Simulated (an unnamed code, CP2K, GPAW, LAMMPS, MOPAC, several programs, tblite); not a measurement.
# What each method gives for Si7Ge (P-43m)

Si7Ge (P-43m) from a database structure, relaxed with r2SCAN in the unnamed code, was computed with several methods. The symmetry is P-43m (No. 215, cubic); conventional cell a = 5.468 Å, 20.44 Å³ an atom. Si is surrounded by 3 Si at 2.36 Å and 1 Ge at 2.39 Å; Si is surrounded by 4 Si at 2.36 Å; Ge is surrounded by 4 Si at 2.39 Å. No spin polarisation and no zero-point or thermal motion.

Space group P-43m (No. 215). a = 5.468 Å, b = 5.468 Å, c = 5.468 Å, α = 90.00°, β = 90.00°, γ = 90.00°
```json
{"atom": "Si", "site": "4e", "symmetry": ".3m", "x": "0.2525", "y": "0.2525", "z": "0.2525"}
{"atom": "Si", "site": "3c", "symmetry": "-42.m", "x": "0.0000", "y": "0.5000", "z": "0.5000"}
{"atom": "Ge", "site": "1a", "symmetry": "-43m", "x": "0.0000", "y": "0.0000", "z": "0.0000"}
```

Gaps and times are for a single point on this cell; volume and bulk modulus come from each method's own relaxation or energy curve at fixed shape, which is too stiff where a cell has free coordinates or axes. Times are rough, from shared hosts (Arm Neoverse V2), and each method has its own mesh and cell size. A dagger marks a closed or tiny gap in a crystal that DFT finds insulating: a failure of the method or a wrong SCF state. A double dagger marks a value from a curve with shape and coordinates held. PM6 (MOPAC): levels, charges or heat of formation failed a check of plausibility, so no values are given. A star marks a curve whose lowest point is an end point. PM6 (MOPAC), PM7 (MOPAC), GFN1-xTB (tblite), GFN2-xTB (tblite) treat a cluster of cells at its zone centre, which samples few k points: where these miss a band edge, the gap comes out too large for that reason alone. Gaps from k meshes are read at a limited set of points (mesh, symmetry points, PBE's band edges), so each method's own least gap may be somewhat smaller. Force fields have no electrons; where one was fitted to this phase, its volume and modulus reflect the fit. xTB and the PM methods were fitted mostly to molecules, and can miss a solid's gap by electronvolts. Minimal bases can be far off for gaps. GLLB-SC's gap includes the derivative discontinuity. d marks a direct gap, i an indirect one (no mark: not told apart).

```tsv
method	kind	gap (eV)	own volume (Å³/atom)	bulk modulus (GPa)	atoms computed	processor time
SiCGe.tersoff (LAMMPS)	force field	–	20.33	95‡	8	–
light PBE (260 eV, its own mesh)	light plane-wave	0.38 d	–	–	8	3.9 s
GFN1-xTB (tblite)	tight binding	0.09†	22.49*‡	–	64	–
GFN2-xTB (tblite)	tight binding	1.60	19.79‡	109‡	64	–
PBE/SZV (CP2K)	small basis	2.51 i	21.53‡	87‡	8	–
PM7 (MOPAC)	semi-empirical	6.23	18.19*‡	–	64	–
PBE	semilocal	0.41 d	20.81	85‡	8	16 s
PBE/DZVP (CP2K)	small basis	0.46 d	20.78‡	85‡	8	–
r2SCAN	semilocal	0.59 d	20.44	94‡	8	28 s
GLLB-SC (GPAW)	model potential	0.74	–	–	8	–
PM6 (MOPAC)	semi-empirical	–	–	–	64	–
```

Against r2SCAN (0.59 eV) and with closed or daggered gaps left aside, the nearest gap at the points sampled is that of PBE/DZVP (CP2K) (-0.13 eV) and the farthest that of PM7 (MOPAC) (+5.64 eV). r2SCAN is only a yardstick of convenience: semilocal gaps usually lie below measured ones, which GLLB-SC and hybrids aim to mend.

Volumes against r2SCAN's: SiCGe.tersoff (LAMMPS) -0.5 %, PBE +1.8 %.

The runs are scalar-relativistic, without spin-orbit coupling.
